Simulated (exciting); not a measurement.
An input for exciting sodium (LaAs):

The input input.xml:

```xml
<input>
  <title>LaAs</title>
  <structure speciespath="./" tshift="false">
    <crystal scale="1">
      <basevect>0.000000000000 5.733304517447 5.733304517447</basevect>
      <basevect>5.733304517447 0.000000000000 5.733304517447</basevect>
      <basevect>5.733304517447 5.733304517447 0.000000000000</basevect>
    </crystal>
    <species speciesfile="La.xml" rmt="2.3">
      <atom coord="0.500000000000 0.500000000000 0.500000000000"/>
    </species>
    <species speciesfile="As.xml" rmt="2">
      <atom coord="0.000000000000 0.000000000000 0.000000000000"/>
    </species>
  </structure>
  <groundstate do="fromscratch" ngridk="8 8 8" rgkmax="8" gmaxvr="14" lmaxapw="10" lmaxmat="10" lmaxvr="8" xctype="GGA_PBE_SOL" stype="Fermi Dirac" swidth="0.00036749" nempty="16" ValenceRelativity="iora*" epsengy="1e-05" epspot="1e-05" maxscl="60" outputlevel="normal" mixer="lin" beta0="2" betadec="1"/>
</input>
```

Potentials or basis: all-electron LAPW+lo, shipped species files, valence relativity iora*.

The run is started by

```sh
$ OMP_NUM_THREADS=1 exciting_smp
```

Q: What does the program do with it?

A: The run stopped without a result. It printed:

Output:

```text
================================================================================
EXCITING SODIUM started
All units are atomic (Hartree, Bohr, etc.)
================================================================================

********************************************************************************
* Ground-state run starting from atomic densities                              *
********************************************************************************

++++++++++++++++++++++++++++++++++++++++++++++++++++++++++++++++++++++++++++++++
[... 174 lines left out ...]
     total charge                           :        90.00000000

 Estimated fundamental gap                  :         0.13747713
        valence-band maximum at   21      0.5000  0.5000  0.0000
     conduction-band minimum at   21      0.5000  0.5000  0.0000

 RMS change in effective potential (target) :  0.771277      ( 0.100000E-04)
 Absolute change in total energy   (target) :   41.1458      ( 0.100000E-04)
 Charge distance                   (target) :  0.827701E-01  ( 0.100000E-04)

++++++++++++++++++++++++++++++++++++++++++++++++++++++++++++++++++++++++++++++++
+ SCF iteration number :    4                                                  +
++++++++++++++++++++++++++++++++++++++++++++++++++++++++++++++++++++++++++++++++
```

On the terminal:

```text
Note: The following floating-point exceptions are signalling: IEEE_UNDERFLOW_FLAG IEEE_DENORMAL

Error(genlofr): degenerate local-orbital radial functions
 for species    2
 atom    1
 and local-orbital    4
 ZGESV returned INFO =        3

exciting has terminated
```

Time and hardware: the exciting run behind this (2 atoms in its input) lasted 19 s of wall time on one thread of Intel Xeon Platinum 8488C (Sapphire Rapids). The host was shared, so the time is rough.
